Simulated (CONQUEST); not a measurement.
Crystal: Bi.

```xyz
12
Lattice="4.5350 0.0000 0.0000 0.0000 7.8549 0.0000 0.0000 0.0000 11.8140" Properties=species:S:1:pos:R:3 pbc="T T T"
Bi    0.0000    0.0000    2.7645
Bi    0.0000    2.6183   10.6405
Bi    0.0000    5.2366    6.7025
Bi    2.2675    1.3091    6.7025
Bi    2.2675    3.9274    2.7645
Bi    2.2675    6.5457   10.6405
Bi    0.0000    0.0000    9.0495
Bi    0.0000    2.6183    5.1115
Bi    0.0000    5.2366    1.1735
Bi    2.2675    1.3091    1.1735
Bi    2.2675    3.9274    9.0495
Bi    2.2675    6.5457    5.1115
```

* Program: CONQUEST 1.3
* Task: single point
* Functional: PBEsol
* Potentials or basis: PseudoDojo NC PBEsol, DZP, grid cutoff 120 Ha
* k mesh: 6 × 4 × 3
* Occupations: fermi-dirac, width 0.05 eV
* Spin: no spin polarisation

On this cell: pressure 0.2 GPa; largest force 0.259 eV/Å; band gap on the k mesh 0.16 eV.

The same run follows on a disturbed copy (atoms moved at random, drawn with an rms of 0.05 Å):

```
Bi
1.0
     4.53500    0.00000    0.00000
     0.00000    7.85485    0.00000
     0.00000    0.00000   11.81400
Bi
12
Direct
  0.01609 0.00076 0.22909
  0.01609 0.33409 0.89575
  0.01609 0.66743 0.56242
  0.51609 0.16743 0.56242
  0.51609 0.50076 0.22909
  0.51609 0.83409 0.89575
  0.00316 0.33227 0.43232
  0.00316 0.66560 0.09898
  0.00316 0.99893 0.76565
  0.50316 0.16560 0.09898
  0.50316 0.49893 0.76565
  0.50316 0.83227 0.43232
```

Problem. What changes?

Solution. The energy moves by +13.1 meV/atom; pressure 0.8 GPa; largest force 0.585 eV/Å; band gap on the k mesh none (metal or under the smearing width).

Forces in eV/Å, atoms in the order of the input:
```
Bi  -0.217 -0.037  0.542
Bi  -0.215 -0.034  0.542
Bi  -0.216 -0.034  0.531
Bi  -0.216 -0.034  0.531
Bi  -0.217 -0.037  0.542
Bi  -0.215 -0.034  0.542
Bi   0.213  0.038 -0.544
Bi   0.215  0.037 -0.533
Bi   0.214  0.033 -0.542
Bi   0.215  0.037 -0.533
Bi   0.214  0.033 -0.542
Bi   0.213  0.038 -0.544
```

Stress tensor (GPa, compression positive):
```
 0.98  0.56 -0.91
 0.56  0.69 -0.21
-0.91 -0.21  0.86
```

Caveats: the box holds several primitive cells, so bands are folded and the points are those of the box's own zone; the basis of atomic orbitals isn't converged, which shifts pressures, moduli and gaps; spin-orbit coupling is left out, which as a rule narrows the gap of such compounds by several tenths of an eV (some runs); an odd mesh through Γ misses points on the zone boundary, where band edges often lie (some runs); spin-orbit coupling is left out, which moves the levels of the heavy elements (some runs).

Time and hardware: of two timed runs behind this (PBEsol single point), the shorter needed 4.7 min of wall time and the longer 4.9 min, on one thread of Intel Xeon at 2.5 GHz (Skylake/Cascade Lake). Launch command: `OMP_NUM_THREADS=1 Conquest`. The hosts were shared, so the times are rough.
